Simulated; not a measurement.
Crystal: IrPt.

```
CELL_PARAMETERS angstrom
1.39242 0.80392 4.49970
-1.39242 0.80392 4.49970
0.00000 -1.60783 4.49970
ATOMIC_POSITIONS crystal
Pt 0.50000 0.50000 0.50000
Ir 0.00000 0.00000 0.00000
```

The cell comes from a database or a generator and needn't be the stable form of this composition.

Below is the output of the program for this cell. Logs are shortened: lines on timing, memory, paths and dates and some standing lists are left out, and cuts for length are marked.

```text
Warning: RAYON_NUM_THREADS=1 ignored (pool sized by the plan → 1); use --threads N
Pt: projections on atomic orbitals take those of the free atom 1s2 2s2 2p6 3s2 3p6 3d10 4s2 4p6 4d10 4f14 5s2 5p6 5d9 6s1, of charge +0.00 (hamiltonian.pseudopotentials.projection_atoms)
Ir: projections on atomic orbitals take those of the free atom 1s2 2s2 2p6 3s2 3p6 3d10 4s2 4p6 4d10 4f14 5s2 5p6 5d7 6s2, of charge +0.00 (hamiltonian.pseudopotentials.projection_atoms)
LAPW: plane waves up to 8.437 Å⁻¹, error target 1.0e-3 eV per atom; small_component_spin mean_spin; Ir in spheres of 1.381 Å, 41 of its electrons in bands, Dirac shells []; Pt in spheres of 1.384 Å, 42 of its electrons in bands, Dirac shells [] (how accurate: hamiltonian.pseudopotentials.lapw.basis_error, Limitations)
Engine: dft, x86_64-unknown-linux-gnu
Pseudopotentials: kind: all_electron
Pseudopotential: Pt, LAPW, valence charge 42, lapw/all_electron/scalar/gaussian/Pt, Koelling and Harmon's equation, gaussian nucleus
Pseudopotential: Ir, LAPW, valence charge 41, lapw/all_electron/scalar/gaussian/Ir, Koelling and Harmon's equation, gaussian nucleus
Functional definition: PBEsol
  exchange = pbesol_x
  correlation = pbesol_c
Crystal: 2 atoms, lattice volume = 30.222 Å³
Basis set: ecut = 271.22291317951857 eV, 325 PW (Γ), FFT grids on a1−a3, a2−a3, a3, exchange–correlation at level 2
[... 39 lines left out ...]
  E_closure    = 0.000000  (closes the sum)
  E_atoms      = -985690.719009  (free atoms, spherical and without spin; not in F)
  Σ components = -985707.664526   (vs F -985707.664526, Δ=0.00e0)
  Basis errors (estimates in eV, not in F): energy 2.6e-4 per atom: plane waves 2.0e-4 (9.9e-5 summed), levels above the bands 3.4e-153, relativity 6.3e-8, radial functions 6.2e-5, core shells 2.4e-7; eigenvalues (radial functions only) 2.7e-6; not estimated: angular momenta, meshes, grids; target (lapw.basis_error) 1.0e-3; muffin-tin radii Ir 1.381 Å, Pt 1.384 Å
--- Forces (eV/Å), atoms counted from 1 ---
  atom   1  Pt    -0.00000000     0.00000000    -0.00000000
  atom   2  Ir     0.00000000     0.00000000     0.00000000
  max |Σ_I F_I| component: 1.00e-30 eV/Å
--- Stress (GPa, compression-positive) ---
      -12.215628       0.000000      -0.000000
        0.000000     -12.215628      -0.000000
       -0.000000      -0.000000     -10.873359
  P = ⅓ Tr σ = -11.7682 GPa (-117.682 kbar)
--- Band table (eV; the first three rows and the last of 146) ---
  k-point 0: bands = ["-274.4027", "-274.3857", "-274.3857", "-274.3188", "-274.3188", "-255.9812", "-255.9812", "-255.9540", "-255.9275", "-255.9275", "-69.7853", "-63.4441", "-38.3601", "-38.3397", "-38.3397", "-38.3027", "-38.3027", "-38.2654", "-38.2584", "-27.8733", "-27.8550", "-27.8247", "-27.8247", "-27.8152", "-27.8092", "-27.8092", "-24.0767", "-23.7429", "-23.7429", "-20.2389", "-20.0492", "-20.0492", "18.6148", "21.6065", "25.0560", "25.0560", "25.4104", "25.4104", "25.4187", "27.6184", "27.6184", "28.4880", "29.5439", "29.5439", "35.3592", "42.6403", "43.1721", "47.5315", "47.5315", "48.1136"]
  k-point 1: bands = ["-274.4027", "-274.3857", "-274.3857", "-274.3188", "-274.3188", "-255.9812", "-255.9812", "-255.9540", "-255.9275", "-255.9275", "-69.7836", "-63.4417", "-38.3600", "-38.3398", "-38.3397", "-38.3027", "-38.3026", "-38.2657", "-38.2583", "-27.8730", "-27.8555", "-27.8248", "-27.8247", "-27.8150", "-27.8093", "-27.8092", "-24.0719", "-23.7706", "-23.7497", "-20.2360", "-20.0865", "-20.0583", "18.9212", "21.8731", "24.8788", "25.1918", "25.2446", "25.5493", "25.5687", "27.2181", "27.5667", "27.6845", "29.4222", "30.9221", "35.3147", "43.1506", "43.6514", "46.6471", "47.0638", "47.4978"]
  k-point 2: bands = ["-274.4027", "-274.3857", "-274.3857", "-274.3188", "-274.3188", "-255.9812", "-255.9812", "-255.9540", "-255.9275", "-255.9275", "-69.7792", "-63.4353", "-38.3598", "-38.3400", "-38.3398", "-38.3027", "-38.3025", "-38.2663", "-38.2579", "-27.8722", "-27.8567", "-27.8252", "-27.8246", "-27.8146", "-27.8096", "-27.8090", "-24.0589", "-23.8447", "-23.7680", "-20.2282", "-20.1859", "-20.0826", "19.7833", "22.5664", "24.4634", "24.6864", "25.6943", "25.7987", "26.0359", "26.1695", "27.1025", "27.9489", "29.1066", "32.5451", "35.5670", "43.3785", "44.8807", "45.2417", "45.6579", "47.2086"]
  k-point 145: bands = ["-274.4027", "-274.3857", "-274.3857", "-274.3188", "-274.3188", "-255.9812", "-255.9812", "-255.9540", "-255.9275", "-255.9275", "-69.7836", "-63.4418", "-38.3600", "-38.3398", "-38.3397", "-38.3027", "-38.3026", "-38.2657", "-38.2583", "-27.8730", "-27.8555", "-27.8248", "-27.8247", "-27.8150", "-27.8093", "-27.8092", "-24.0568", "-23.7709", "-23.7495", "-20.2586", "-20.0864", "-20.0589", "20.8987", "21.1330", "24.4209", "24.7367", "25.5042", "25.6181", "26.0085", "26.3118", "27.0127", "27.2917", "28.4403", "28.7178", "42.2780", "42.9219", "45.2341", "45.7774", "48.7863", "49.0322"]
--- Löwdin populations: 2 sites ---
  site symbol       q [e]
     0     Pt     77.8212
     1     Ir     76.8310
  spilling = 0.002244 (of n_electrons = 155.000000)
```

Write the input and the command behind it.

Single point with PBEsol, no spin polarisation. The files as run (others can give the same):

input.yaml
```yaml
crystal:
  lattice:
    - [1.3924249017, 0.8039168918, 4.4996969227]
    - [-1.3924249017, 0.8039168918, 4.4996969227]
    - [0.0, -1.6078337837, 4.4996969227]
  atoms:
    - { symbol: Pt, position: [0.5, 0.5, 0.5] }
    - { symbol: Ir, position: [0.0, 0.0, 0.0] }
kpoints:
  mp_grid: { grid: [11, 11, 11] }
scf:
  occupations: { method: fermi_dirac, width: 0.05 }
hamiltonian:
  xc: pbesol
  pseudopotentials: { kind: all_electron, lapw: { basis_error: 0.001 } }
output:
  forces: true
  stress: true
  eigenvalues: true
  populations: true
```

Potentials or basis: all-electron LAPW, scalar-relativistic.
The run is started by
```console
$ dft run input.yaml --threads 1 --pin off --max-ram 3072MiB --backend cpu --events-out ev --progress --plain --runs-dir out
```

Cost: the PBEsol single point behind this (2 atoms in its input) took 76 s of wall time on one thread of AMD EPYC 7R43 (Zen 3), with a peak memory of 0.8 GiB. The host was shared, and the program was a development build.
